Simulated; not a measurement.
**Bands of K₃IO**

```yaml
crystal:
  lattice:
    - [5.28300, 0.00000, 0.00000]
    - [0.00000, 5.28300, 0.00000]
    - [0.00000, 0.00000, 5.28300]
  atoms:
    - { symbol: K, position: [0.50000, 0.00000, 0.00000] }
    - { symbol: K, position: [0.00000, 0.50000, 0.00000] }
    - { symbol: K, position: [0.00000, 0.00000, 0.50000] }
    - { symbol: I, position: [0.50000, 0.50000, 0.50000] }
    - { symbol: O, position: [0.00000, 0.00000, 0.00000] }
```

Atom numbers follow the list: K1, K2, K3, I4, O5.

The cell is COD entry 8103885, as deposited and not checked against the literature; nothing was relaxed.

No spin–orbit coupling, which matters for the heavy atoms here.

The calculation used DFT, PBE, all-electron LAPW, scalar-relativistic.

The runs use a Γ-centred 5×5×5 k mesh, Fermi–Dirac smearing of 0.02 eV, basis error target 1 meV/atom, no spin polarisation.

Points in fractions of the reciprocal vectors of this cell: Γ (0, 0, 0), X (0, 0.5, 0), M (0.5, 0.5, 0), R (0.5, 0.5, 0.5). The path joins them by straight lines in the order Γ–X–M–Γ–R–X–R–M; legs that retrace an earlier one aren't tabulated. Energies are in eV from the top of the valence band.

Question: Is there a gap, and where are the band edges?

Answer: 1.14 eV, direct at Γ.

Question: List the levels between -20 and 5 eV at the symmetry points.

Answer: 
Γ: -14.59, -13.92 (×3), -13.75 (×3), -13.50, -13.35 (×3), -3.39 (×3), 0.00 (×3), 1.14, 2.17 (×2), 3.91 (×3)
X: -14.94, -14.08, -13.84 (×2), -13.79 (×2), -13.76, -13.39 (×2), -13.21, -12.95, -4.05, -3.46 (×2), -0.75, -0.12 (×2), 2.48, 3.02, 4.14, 4.89
M: -15.21, -14.17, -13.81 (×2), -13.79 (×2), -13.62, -13.44, -13.24 (×2), -12.74, -3.88 (×2), -3.52, -0.74 (×2), -0.20, 3.25, 3.54, 4.71 (×2)
R: -15.45, -13.98 (×3), -13.62 (×3), -13.45, -13.23 (×2), -12.58, -3.66 (×3), -0.95 (×3), 3.29 (×3), 4.44

Cost: the run behind this (5 atoms in its input) took 33 s on 2 threads (processor not recorded). The program was a development build.
